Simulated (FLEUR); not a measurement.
Crystal: InRh.

```xyz
2
Lattice="3.1960 0.0000 0.0000 0.0000 3.1960 0.0000 0.0000 0.0000 3.1960" Properties=species:S:1:pos:R:3 pbc="T T T"
In    1.5980    1.5980    1.5980
Rh    0.0000    0.0000    0.0000
```

| Quantity | Value |
| --- | --- |
| Program | FLEUR MaX-R8.1 (later development tree) |
| Task | single point |
| Functional | PBE |
| Potentials or basis | all-electron |
| Basis | FLAPW |
| Kmax | 4.39 1/bohr |
| k mesh | 8 × 8 × 8 |
| Occupations | fermi-dirac, width 0.05 eV |
| Spin | no spin polarisation |
| Gmax | 13.6 1/bohr |
| Muffin-tin radii | In 2.23, Rh 2.47 bohr |
| lmax | In 9, Rh 10 |
| lnonsphr | In 9, Rh 10 |
| Local orbitals a species | In 5, Rh 5 |
| Max iterations | 60 |
| Mixing factor | 0.05 |
| Mixer | Anderson |
| Mixer history | 15 |

On this cell: largest force zero by symmetry; band gap on the k mesh none (metal or under the smearing width).

The same run follows on a disturbed copy (atoms moved at random, drawn with an rms of 0.05 Å):

```
CELL_PARAMETERS angstrom
3.19600 0.00000 0.00000
0.00000 3.19600 0.00000
0.00000 0.00000 3.19600
ATOMIC_POSITIONS crystal
In 0.47901 0.49434 0.48482
Rh 0.99671 0.98685 0.99456
```

Question: What changes?

Answer: The energy (extrapolated to zero smearing) moves by +7.9 meV/atom; largest force 0.461 eV/Å; band gap on the k mesh none (metal or under the smearing width).

Forces on the atoms (eV/Å):
```
In   0.377 -0.161  0.210
Rh  -0.377  0.161 -0.210
```

Time and hardware: of two timed runs behind this (PBE single point; inputs of 2 atoms), the shorter took 1.9 min of wall time and the longer 36 min, on one thread of Arm Neoverse N1. Launch command: `inpgen -f crystal.txt -profile fastHighL; fleur_MPI`. The hosts were shared, so the times are rough.
